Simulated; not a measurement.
## TiSi under changes of volume

One of the cells (14.684 Å³/atom); the others are scaled copies at fixed shape and fractional positions:

```
CELL_PARAMETERS angstrom
3.79895 0.00000 0.00000
0.00000 1.80670 2.13948
0.00000 -1.80670 2.13948
ATOMIC_POSITIONS crystal
Ti 0.00000 0.04484 0.04484
Si 0.50000 0.55666 0.55666
```

The cell comes from a database or a generator and needn't be the stable form of this composition.

| Property | Result |
| --- | --- |
| Program | unnamed code |
| Functional | PBEsol |
| Potentials or basis | all-electron LAPW, scalar-relativistic |
| Cutoff | 237 eV (chosen from the basis error) |
| Basis error allowed | 0.001 eV/atom |
| k mesh | 7 × 10 × 10 |
| Occupations | fermi-dirac, width 0.05 eV |
| Spin | no spin polarisation |

```tsv
volume (Å³/atom)	energy over the lowest point (meV/atom)	pressure (GPa)	largest force (eV/Å)
13.803	?	?	?
14.097	0.00	1.3	0.054
14.391	0.51	-1.8	0.048
14.684	6.28	-4.5	0.042
14.978	16.80	-6.9	0.035
15.272	31.60	-9.1	0.029
15.566	50.24	-11.1	0.024
```

Q: What does the run at 13.803 Å³/atom give?

A: Energy over the lowest point 5.29 meV/atom; pressure 4.6 GPa; largest force 0.060 eV/Å.

Worked out: A Birch-Murnaghan fit of order 3 (a polynomial in V^(-2/3)) to the other rows has its minimum at 14.22 Å³/atom with B0 = V·E''(V) = 148 GPa and B' = 4.2 at fixed shape and positions, which overstates the stiffness. It gives 5.36 meV/atom at 13.803 Å³/atom, against the run's 5.29, and -dE/dV = 4.6 GPa, against 4.6.

Energies are extrapolated to zero smearing.

Cost: 7 timed runs behind this (PBEsol single point; inputs of 2 atoms) needed 78 s to 2 min of wall time each (median 1.8 min), on one thread of Intel Xeon at 2.5 GHz (Skylake/Cascade Lake). Launch command: `dft run input.yaml --threads 1 --pin off --max-ram 3072MiB --backend cpu --events-out ev --progress --plain --runs-dir out`. The hosts were shared, so the times are rough. The program was a development build.
